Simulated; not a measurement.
MoN2:

```
Mo N
1.0
     5.36471   -1.86900    0.00000
     5.36471    1.86900    0.00000
    -1.58576    0.00000    3.87321
Mo N
2 4
Direct
  0.61685 0.61685 0.30784
  0.38315 0.38315 0.69216
  0.58500 0.58500 0.84491
  0.41501 0.41501 0.15509
  0.83340 0.83340 0.55653
  0.16659 0.16659 0.44347
```

The cell comes from a database or a generator and needn't be the stable form of this composition.

Base run:

- Program: an electronic-structure code
- Functional: PBEsol
- Potentials or basis: built-in PAW
- Cutoff: 420 eV
- Density cutoff: 1680 eV
- k mesh: 8 × 8 × 7
- Occupations: fermi-dirac, width 0.05 eV
- Spin: no spin polarisation
- Hubbard terms: Mo d U = 3 eV

Its results: band gap on the k mesh none (metal or under the smearing width); pressure -9.3 GPa; largest force 0.583 eV/Å.

Question: After a change of settings the same cell gave: band gap on the k mesh none (metal or under the smearing width); pressure -8.6 GPa; largest force 0.613 eV/Å. Which change was it?
A. functional from PBEsol to PBE; hubbard terms from Mo d U = 3 eV to none; hubbard projectors from ortho-atomic (the default) to none
B. k mesh from 8 × 8 × 7 to 6 × 6 × 6; hubbard terms from Mo d U = 3 eV to none; hubbard projectors from ortho-atomic (the default) to none
C. hubbard terms from Mo d U = 3 eV to Mo d U = 6 eV
D. functional from PBEsol to LDA; hubbard terms from Mo d U = 3 eV to none; hubbard projectors from ortho-atomic (the default) to none

Answer: C.

Caveats: U without spin polarisation on a metal has little footing; the PAW data sets come from PBE, with cores solved anew for the run's functional, which leaves a small shift of forces and pressure; the density of states is complete only up to the lowest level of the last band computed.

Not every run made on this cell is shown here.

Time and hardware: 13 timed runs behind this (inputs of 6 atoms) needed 13 s to 3.5 min of wall time each (median 44 s), on 2 threads of various Arm Neoverse and Intel Xeon processors. Among them: PBE band structure, 16 s; LDA band structure, 23 s; PBEsol band structure with spin-orbit coupling, 3.5 min. Launch command: `dft run input.yaml --threads 2 --pin off --max-ram 5632MiB --backend cpu --events-out ev --progress --plain --runs-dir out`. The times give a sense of scale, and aren't a controlled comparison. The hosts were shared, and the program was a development build.
